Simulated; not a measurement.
The following input was run with an electronic-structure code.

```yaml
crystal:
  lattice:
    - [5.1499803105, 0.0, 0.0]
    - [0.0, 5.1499803105, 0.0]
    - [0.0, 0.0, 5.1499803105]
  atoms:
    - { symbol: Cs, position: [0.0, 0.0, 0.0] }
    - { symbol: Cd, position: [0.5, 0.5, 0.5] }
    - { symbol: Cl, position: [0.0, 0.5, 0.5] }
    - { symbol: Cl, position: [0.5, 0.0, 0.5] }
    - { symbol: Cl, position: [0.5, 0.5, 0.0] }
basis:
  ecutwfc: 500
kpoints:
  mp_grid: { grid: [6, 6, 6] }
hamiltonian:
  xc: r2scan
scf:
  occupations: { method: gaussian, width: 0.02 }
output:
  forces: true
  stress: true
  eigenvalues: true
```

Run as
```bash
dft run input.yaml --threads 1 --pin off --max-ram 2560MiB --backend cpu --events-out ev --progress --plain --runs-dir out
```

The calculation used an electronic-structure code, DFT r2SCAN, scalar-relativistic, plane waves, PAW.

Part of what the program printed, abridged (final results; tables in files aren't shown):

```
SCF 1 converged in 6 iterations: F = -17213.568503 eV  dr2 = 7.57e-8
SCF converged after 6 iterations
Free energy (F): -17213.568503 eV
Harris-Foulkes:  -17213.568503 eV  (|F-HF|=2.11e-8)
Internal energy: -17213.568503 eV  (E = F + TS)
E sigma→0 (E₀):  -17213.568503 eV
Fermi energy:    5.263424 eV
--- Per-component energies (eV) ---
  E_band       = -643.756596
  E_kinetic    = 1134.042336
  E_local      = -5580.067365  (includes V_loc(G=0)·N_el)
  E_nonlocal   = 151.243158
  E_hartree    = 2483.010400
  E_xc         = -645.112109
  E_vxc        = -789.317914  (∫ρ·V_xc dr)
  E_paw        = -11201.191540  (= ΣΔE_a)
  E_vpaw       = -570.240448  (= ΣTr[D̂ρ^β])
  E_aug_tail   = 0.000120  (compensation charges beyond the density's cutoff)
  E_vtau       = 44.548158  (kinetic-family band-sum trace: ∫τ·v_τ [+ j·A + Jᵃ·Aᵃ] dr)
  E_ewald      = -3554.569392
  E_core_change = -0.924112  (= ΣΔE_core)
  E_smearing   =  0.000000  (= −TS)
--- Forces (eV/Å), atoms counted from 1 ---
  atom   1  Cs     0.00000000     0.00000000     0.00000000
  atom   2  Cd     0.00000000     0.00000000     0.00000000
  atom   3  Cl     0.00000000     0.00000000     0.00000000
  atom   4  Cl     0.00000000     0.00000000     0.00000000
  atom   5  Cl     0.00000000     0.00000000     0.00000000
--- Stress (GPa, compression-positive) ---
        2.576597       0.000000       0.000000
        0.000000       2.576597       0.000000
        0.000000       0.000000       2.576597
  P = ⅓ Tr σ = 2.5766 GPa (25.766 kbar)
--- Band table (eV; the first three rows and the last of 20) ---
  k-point 0: bands = ["-99.2972", "-59.4814", "-59.4814", "-59.4814", "-15.5149", "-10.3873", "-9.8173", "-9.8173", "-2.7606", "-2.7606", "-2.7606", "-2.4395", "-2.4395", "-2.0916", "-2.0916", "-2.0916", "0.9858", "0.9858", "0.9858", "2.9171", "2.9171", "2.9171", "3.2840", "3.2840", "3.2840", "6.5602", "10.5689", "10.5689", "10.6565"]
  k-point 1: bands = ["-99.2972", "-59.4814", "-59.4814", "-59.4814", "-15.5117", "-10.3543", "-9.8299", "-9.8157", "-2.7797", "-2.7797", "-2.7604", "-2.6927", "-2.4394", "-2.0609", "-2.0609", "-2.0367", "0.9985", "0.9985", "1.1476", "2.8615", "2.8954", "2.8954", "3.0412", "3.2358", "3.2358", "7.0935", "10.8313", "10.8560", "11.0431"]
  k-point 2: bands = ["-99.2972", "-59.4814", "-59.4814", "-59.4814", "-15.5054", "-10.2845", "-9.8567", "-9.8126", "-3.1000", "-2.8149", "-2.8149", "-2.7600", "-2.4390", "-2.0013", "-2.0013", "-1.9770", "1.0178", "1.0178", "1.4770", "2.5690", "2.7551", "2.8867", "2.8867", "3.1126", "3.1126", "8.3388", "11.4576", "11.5270", "12.0546"]
  k-point 19: bands = ["-99.2972", "-59.4814", "-59.4814", "-59.4814", "-15.4863", "-9.8697", "-9.8697", "-9.8697", "-3.4225", "-3.4225", "-2.9474", "-2.9474", "-2.9474", "-2.1363", "-2.1363", "-2.1363", "-1.2314", "2.4821", "2.4821", "2.4821", "3.5934", "3.5934", "3.5934", "3.9665", "3.9665", "10.5762", "10.5762", "10.5762", "12.3200"]
```

The run converged.

The run took 13 s on 1 thread of Arm Neoverse V1 (shared host), peak memory 0.68 GiB.